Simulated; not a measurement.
## CuO under changes of volume

One of the cells (10.729 Å³/atom); the others are scaled copies at fixed shape and fractional positions:

```xyz
4
Lattice="2.8795 0.0000 0.0000 0.0391 2.8793 0.0000 0.0175 0.0172 5.1763" Properties=species:S:1:pos:R:3 pbc="T T T"
Cu    0.0195    1.4396    0.0000
Cu    1.4485    0.0086    2.5882
O     2.8881    0.0177    3.8817
O     0.0479    2.8788    1.2947
```

The cell comes from a database or a generator and needn't be the stable form of this composition.

| Quantity | Value |
| --- | --- |
| Program | unnamed code |
| Functional | LDA |
| Potentials or basis | built-in PAW |
| Cutoff | 420 eV (not typed: the program's choice for these potentials) |
| k mesh | 9 × 9 × 5 |
| Occupations | fermi-dirac, width 0.05 eV |
| Spin | no spin polarisation |

| volume (Å³/atom) | energy over the lowest point (meV/atom) | pressure (GPa) | largest force (eV/Å) |
| --- | --- | --- | --- |
| 10.085 | ? | ? | ? |
| 10.300 | 0.00 | -1.5 | 0.013 |
| 10.515 | 4.63 | -5.2 | 0.014 |
| 10.729 | 13.86 | -8.5 | 0.015 |
| 10.944 | 27.26 | -11.4 | 0.016 |
| 11.158 | 44.37 | -14.0 | 0.017 |
| 11.373 | 64.70 | -16.3 | 0.017 |

Task: What does the run at 10.085 Å³/atom give?

Result: Energy over the lowest point 0.65 meV/atom; pressure 2.6 GPa; largest force 0.013 eV/Å.

Worked out: A Birch-Murnaghan fit of order 3 (a polynomial in V^(-2/3)) to the other rows has its minimum at 10.22 Å³/atom, just outside them, with B0 = V·E''(V) = 196 GPa and B' = 4.7 at fixed shape and positions, which overstates the stiffness. It gives 0.68 meV/atom at 10.085 Å³/atom, against the run's 0.65, and -dE/dV = 2.6 GPa, against 2.6.

Energies are extrapolated to zero smearing.

Caveats: the run has no spin polarisation; the PAW data sets come from PBE, with cores solved anew for the run's functional, which leaves a small shift of forces and pressure.

Timing: 7 timed runs behind this (LDA single point; inputs of 4 atoms) needed 5.3 to 7.5 s of wall time each (median 6.3 s), on 2 threads of Arm Neoverse V2. Launch command: `dft run input.yaml --threads 2 --pin off --max-ram 5632MiB --backend cpu --events-out ev --progress --plain --runs-dir out`. The hosts were shared with other jobs. The program was a development build.
